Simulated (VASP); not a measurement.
**MgO2: single point with PBE**

The system is MgO2.

```
Mg O
1.0
     4.82861    0.00000    0.00000
     0.00000    4.82861    0.00000
     0.00000    0.00000    4.82861
Mg O
4 8
Direct
  0.00000 0.00000 0.00000
  0.50000 0.00000 0.50000
  0.50000 0.50000 0.00000
  0.00000 0.50000 0.50000
  0.58942 0.91058 0.08942
  0.91058 0.08942 0.58942
  0.08942 0.58942 0.91058
  0.41058 0.41058 0.41058
  0.58942 0.58942 0.58942
  0.91058 0.41058 0.08942
  0.08942 0.91058 0.41058
  0.41058 0.08942 0.91058
```

The cell is a database's computed one.

| Property | Result |
| --- | --- |
| Program | VASP 6.6.1 |
| Task | single point |
| Functional | PBE |
| Potentials or basis | VASP PAW PBE potentials, release 64 (Mg, O) |
| Cutoff | 520 eV |
| k mesh | 6 × 6 × 6 |
| Occupations | gaussian, width 0.012 eV |
| Spin | no spin polarisation |
| Further INCAR settings | ALGO = Normal; EDIFF = 1e-06 |

```yaml
Pressure: 5.3 GPa
Largest_force: 0.086 eV/Å
Band_gap_on_the_k_mesh: 3.95 eV, indirect (least direct gap 4.08 eV)
```

Forces in eV/Å, atoms in the order of the input:
```
Mg   0.000  0.000  0.000
Mg   0.000  0.000  0.000
Mg   0.000  0.000  0.000
Mg   0.000  0.000  0.000
O    0.050 -0.050  0.050
O   -0.050  0.050  0.050
O    0.050  0.050 -0.050
O   -0.050 -0.050 -0.050
O    0.050  0.050  0.050
O   -0.050 -0.050  0.050
O    0.050 -0.050 -0.050
O   -0.050  0.050 -0.050
```

Levels at points of the mesh, in eV from the valence-band top:
```
           k point  band 25  band 26  band 27  band 28  band 29  band 30  band 31  band 32
(0.00, 0.00, 0.00)    -0.49    -0.49     0.00     0.00     4.57     4.58     4.58     4.58
(0.50, 0.00, 0.00)    -0.71    -0.71    -0.12    -0.12     4.01     4.01     4.44     4.44
(0.50, 0.50, 0.00)    -0.49    -0.49    -0.49    -0.49     4.22     4.22     4.22     4.22
(0.50, 0.50, 0.50)    -0.56    -0.56    -0.56    -0.56     4.51     4.51     4.51     4.51
```

Run time: 110 s on 1 thread of Intel(R) Xeon(R) Platinum 8375C CPU @ 2.90GHz (Ice Lake), on a shared host, peak memory 0.23 GiB.

A k mesh can miss the band edges. PBE gaps usually lie below the measured ones, often by a third to a half.
